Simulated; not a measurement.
LiMnO2: relaxation

input.yaml:

```yaml
crystal:
  lattice:
    - [2.8363244, 0.0, 0.0]
    - [0.0, 4.59917178, 0.0]
    - [0.0, 0.0, 5.80910774]
  atoms:
    - { symbol: Li, position: [0.25, 0.25, 0.125] }
    - { symbol: Li, position: [0.75, 0.75, 0.875] }
    - { symbol: Mn, position: [0.25, 0.25, 0.643], spin: 4.5 }
    - { symbol: Mn, position: [0.75, 0.75, 0.357], spin: -4.5 }
    - { symbol: O, position: [0.25, 0.75, 0.136] }
    - { symbol: O, position: [0.75, 0.25, 0.864] }
    - { symbol: O, position: [0.25, 0.75, 0.6] }
    - { symbol: O, position: [0.75, 0.25, 0.4] }
kpoints:
  mp_grid: { grid: [6, 4, 3], shift: [0, 0, 0] }
magnetization:
  spin_polarized: true
scf:
  occupations: { method: fermi_dirac }
  lower_state_search: "off"
hamiltonian:
  pseudopotentials: { kind: paw }
  xc: pbe
  hubbard:
    projectors: all-electron-ortho-atomic
    sites: [{ species: Mn, l: d, u_eff: 1.26 }]
basis:
  ecutwfc: 420
  fft_grid_basis: typed
relax:
  max_steps: 80
output:
  forces: true
  stress: true
  eigenvalues: true
  bader: true
  populations: true
  elf: true
  write_potential: true
  volumetric_format: npy
  dos:
    e_range: [-12, 8]
    de: 0.05
    projected: { site_lists: { Li: [Li], Mn: [Mn], O: [O] } }
checkpoint:
  read: saved_state
```

Launch command:

```bash
dft run input.yaml --threads 2 --pin off --max-ram 4096MiB --backend cpu --events-out ev --progress --plain --runs-dir out
```

Origin of the cell: a database entry, scaled a little.

The smearing width isn't typed, so it takes its default of 0.1 eV.

The saved state is a converged single point of the same cell, with its larger moments on Mn3 up, Mn4 down.

Excerpt of the output:

```
Warning: output.stress: scf.convergence.dr2_threshold = 1e-7 eV (the SCF's general default) is looser than the 8e-10 eV advised for a printed stress (1e-10 eV for each atom of the cell: 8). W […]
Li: projections on atomic orbitals take those of the free atom 1s2 2s1, of charge +0.00 (hamiltonian.pseudopotentials.projection_atoms); the dataset's partial waves leave at most 8.9e-11 of a […]
Mn: projections on atomic orbitals take those of the free atom [Ne] 3s2 3p6 3d5 4s2, of charge +0.00 (hamiltonian.pseudopotentials.projection_atoms); the dataset's partial waves leave at most […]
O: projections on atomic orbitals take those of the free atom [He] 2s2 2p4, of charge +0.00 (hamiltonian.pseudopotentials.projection_atoms); the dataset's partial waves leave at most 1.9e-8 o […]
Pseudopotentials: kind: paw
Pseudopotential: Li, paw, valence charge 3, recommended cutoff 420 eV (normal), Li.paw
Pseudopotential: Mn, paw, valence charge 15, recommended cutoff 420 eV (normal), Mn.paw
Pseudopotential: O, paw, valence charge 6, recommended cutoff 420 eV (normal), O.paw
Functional definition: PBE
  exchange = pbe_x(kappa = kappa, mu = beta*pi^2/3)
  correlation = pbe_c(beta = beta)
[… 15 lines left out …]
Starting moments: Σ|m| = 9 μB on 2 of 8 sites; this step starts from the density that it was given
Functional: x = pbe(κ = 0.804, μ = 0.219515), c = pbe(β = 0.066725)
SCF iter   1: F=—  HF=-10479.899583 eV  Δρ=1.00e-2  dr2=7.40e-3  dr2_m=4.67e-2  M=-0.000 μB ∫|m|=7.924 μB
SCF iter   2: F=—  HF=-10480.104660 eV  Δρ=7.04e-3  dr2=3.32e-3  dr2_m=2.30e-2  M=-0.000 μB ∫|m|=7.923 μB
SCF iter   3: F=—  HF=-10480.248303 eV  Δρ=4.05e-3  dr2=3.22e-4  dr2_m=1.06e-2  M=0.000 μB ∫|m|=7.923 μB
SCF iter   4: F=—  HF=-10480.364661 eV  Δρ=2.28e-4  dr2=8.59e-5  dr2_m=9.56e-6  M=-0.000 μB ∫|m|=7.925 μB
SCF iter   5: F=—  HF=-10480.364793 eV  Δρ=7.66e-5  dr2=1.32e-5  dr2_m=9.67e-7  M=0.000 μB ∫|m|=7.926 μB
SCF iter   6: F=—  HF=-10480.364797 eV  Δρ=5.85e-5  dr2=7.47e-6  dr2_m=6.10e-7  M=-0.000 μB ∫|m|=7.926 μB
SCF iter   7: F=—  HF=-10480.364802 eV  Δρ=2.11e-5  dr2=1.28e-6  dr2_m=2.25e-8  M=0.000 μB ∫|m|=7.927 μB
SCF iter   8: F=-10480.364802 eV  HF=-10480.364802 eV  Δρ=6.45e-6  dr2=7.53e-8  dr2_m=5.70e-9  M=-0.000 μB ∫|m|=7.927 μB
relax step   1: F+E_penalty+E_count = -10480.364802 eV  Δ(F+E_penalty+E_count) = +0.000e0 eV  max|allowed force component| = 7.079e-1 eV/Å  Δτ_max = 0.0000 Å  (8 SCF iters, accepted)
relax step   2: F+E_penalty+E_count = -10480.396456 eV  Δ(F+E_penalty+E_count) = -3.165e-2 eV  max|allowed force component| = 3.799e-1 eV/Å  Δτ_max = 0.0387 Å  (6 SCF iters, dr2 threshold 3.13e-5 eV, accepted)
relax step   3: F+E_penalty+E_count = -10480.407897 eV  Δ(F+E_penalty+E_count) = -1.144e-2 eV  max|allowed force component| = 7.756e-2 eV/Å  Δτ_max = 0.0185 Å  (6 SCF iters, dr2 threshold 9.02e-6 eV, accepted)
relax step   4: F+E_penalty+E_count = -10480.409081 eV  Δ(F+E_penalty+E_count) = -1.184e-3 eV  max|allowed force component| = 5.688e-2 eV/Å  Δτ_max = 0.0053 Å  (6 SCF iters, dr2 threshold 3.76e-7 eV, accepted)
relax step   5: F+E_penalty+E_count = -10480.410399 eV  Δ(F+E_penalty+E_count) = -1.318e-3 eV  max|allowed force component| = 1.815e-2 eV/Å  Δτ_max = 0.0140 Å  (7 SCF iters, dr2 threshold 2.02e-7 eV, accepted)
relax step   6: F+E_penalty+E_count = -10480.410055 eV  Δ(F+E_penalty+E_count) = +3.440e-4 eV  max|allowed force component| = 7.544e-2 eV/Å  Δτ_max = 0.0039 Å  (6 SCF iters, rejected (line search))
relax step   7: F+E_penalty+E_count = -10480.410438 eV  Δ(F+E_penalty+E_count) = -3.947e-5 eV  max|allowed force component| = 2.178e-3 eV/Å  Δτ_max = 0.0019 Å  (6 SCF iters, accepted)
SCF 7 converged in 6 iterations: F = -10480.410438 eV  dr2 = 2.25e-8
SCF converged after 6 iterations
Magnetization: -0.0000 μB (30.0000 up, 30.0000 down)
Absolute magnetization: 7.8828 μB (∫|ρ↑−ρ↓|, with the PAW one-centre terms)
Spin contamination: 3.9997 ħ² per cell (⟨S²⟩ above its minimum at these occupations)
Per-site moments (μB) at R_I (Å): [(-0.000816, 0.853064), (0.000816, 0.853065), (3.191010, 0.792475), (-3.191010, 0.792475), (-0.046698, 0.792475), (0.046698, 0.792475), (0.063256, 0.808140), (-0.063256, 0.808140)]
Free energy (F): -10480.410438 eV
Harris-Foulkes:  -10480.410438 eV  (|F-HF|=2.69e-9)
Internal energy: -10480.406218 eV  (E = F + TS)
E sigma→0 (E₀):  -10480.408328 eV
Entropy (-TS):   -0.004220 eV (-0.528 meV/atom)
Fermi energy:    9.977402 eV
--- Per-component energies (eV) ---
  E_band       = -786.221707
  E_kinetic    = 1342.904920
  E_local      = -6594.942152  (includes V_loc(G=0)·N_el)
  E_nonlocal   = 616.175198
  E_hartree    = 2655.644709
  E_xc         = -542.932175
  E_vxc        = -693.849425  (∫ρ·V_xc dr)
  E_hubbard    = 1.114321  (on-site DFT+U / exact-exchange correction)
  E_vhub       = -4.274246  (the Hubbard potential's part of the band-sum identity)
  E_paw        = -3275.035325  (= ΣΔE_a)
  E_vpaw       = -763.532821  (= ΣTr[D̂ρ^β])
  E_aug_tail   = 0.009815  (compensation charges beyond the density's cutoff)
  E_ewald      = -4683.345530
  E_smearing   = -0.004220  (= −TS)
  Σ components = -10480.410438   (vs F -10480.410438, Δ=0.00e0)
--- Forces (eV/Å), atoms counted from 1 ---
  atom   1  Li    -0.000000     0.000000    -0.002176
  atom   2  Li     0.000000     0.000000     0.002178
  atom   3  Mn    -0.000000     0.000000    -0.000195
  atom   4  Mn     0.000000     0.000000     0.000193
  atom   5  O      0.000000     0.000000    -0.001182
  atom   6  O     -0.000000     0.000000     0.001181
  atom   7  O     -0.000000     0.000000     0.000255
  atom   8  O      0.000000     0.000000    -0.000253
  max |Σ_I F_I| component: 5.06e-8 eV/Å
--- Stress (GPa, compression-positive) ---
       -0.675958       0.000000      -0.000000
        0.000000       3.221348       0.000000
       -0.000000       0.000000      -0.972273
  P = ⅓ Tr σ = 0.5244 GPa (5.244 kbar)
Occupation matrices written to <dir>
--- Relaxed structure (7 steps of the walk, 6 accepted, 0 SCFs on fresh bases) ---
  F+E_penalty+E_count = -10480.410438 eV   max|allowed force component| = 2.178e-3 eV/Å
  atoms:
    - { symbol: Li, position: [0.250000, 0.250000, 0.117583] }
    - { symbol: Li, position: [0.750000, 0.750000, 0.882417] }
    - { symbol: Mn, position: [0.250000, 0.250000, 0.635376] }
    - { symbol: Mn, position: [0.750000, 0.750000, 0.364624] }
    - { symbol: O, position: [0.250000, 0.750000, 0.141525] }
    - { symbol: O, position: [0.750000, 0.250000, 0.858475] }
    - { symbol: O, position: [0.250000, 0.750000, 0.597305] }
    - { symbol: O, position: [0.750000, 0.250000, 0.402695] }
--- Löwdin populations: 8 sites ---
  site symbol       q [e]    m [muB]
     0     Li      2.2859    -0.0006
     1     Li      2.2859     0.0006
     2     Mn     13.6782     3.6929
     3     Mn     13.6782    -3.6929
     4      O      6.9320    -0.0762
     5      O      6.9320     0.0762
     6      O      6.9319     0.0627
     7      O      6.9319    -0.0627
  spilling = 0.005729 (of n_electrons = 60.000000)
--- Bader charges: 8 sites ---
  site symbol  charge [e]  shift [e]    m [muB]
     0     Li      0.8967     0.0007    -0.0004
     1     Li      0.8967     0.0007     0.0004
     2     Mn      1.6742     0.0044     3.6548
     3     Mn      1.6742     0.0044    -3.6548
     4      O     -1.2900     0.0032    -0.0962
     5      O     -1.2900     0.0032     0.0962
     6      O     -1.2809     0.0019     0.0544
     7      O     -1.2809     0.0019    -0.0544
  estimated error of the sums over rays = 4.4e-4 e
```

Before:

Space group Pmmn (No. 59); the run's cell has a = 2.836 Å, b = 4.599 Å, c = 5.809 Å, α = 90.00°, β = 90.00°, γ = 90.00°. Shortest distances: Mn–O 1.91 Å, Li–O 2.08 Å, O–O 2.70 Å, Li–Mn 2.80 Å, Li–Li 2.84 Å, Mn–Mn 2.84 Å.

The relaxed structure.

Space group Pmmn (No. 59); the run's cell has a = 2.836 Å, b = 4.599 Å, c = 5.809 Å, α = 90.00°, β = 90.00°, γ = 90.00°. Shortest distances: Mn–O 1.92 Å, Li–O 2.07 Å, O–O 2.65 Å, Li–Mn 2.80 Å, Li–Li 2.84 Å, Mn–Mn 2.84 Å.

```yaml
Free_energy_lowered_by: 5.7 meV/atom
Final_pressure: 0.52 GPa
Relaxation_steps_listed: 7
Site_moments_at_the_end_small_spheres_which_read_low: Mn3 +3.2, Mn4 -3.2 μB
Total_moment: 0.00 μB
```

Caveats: the SCF threshold is looser than advised for a stress; the magnetic state was chosen at the start cell and may not be the lowest after relaxing; the relaxation held the start's symmetry, so the end may be a saddle point.

The run took 48 s of wall time on 2 CPU thread(s) of a shared host, from a saved density.
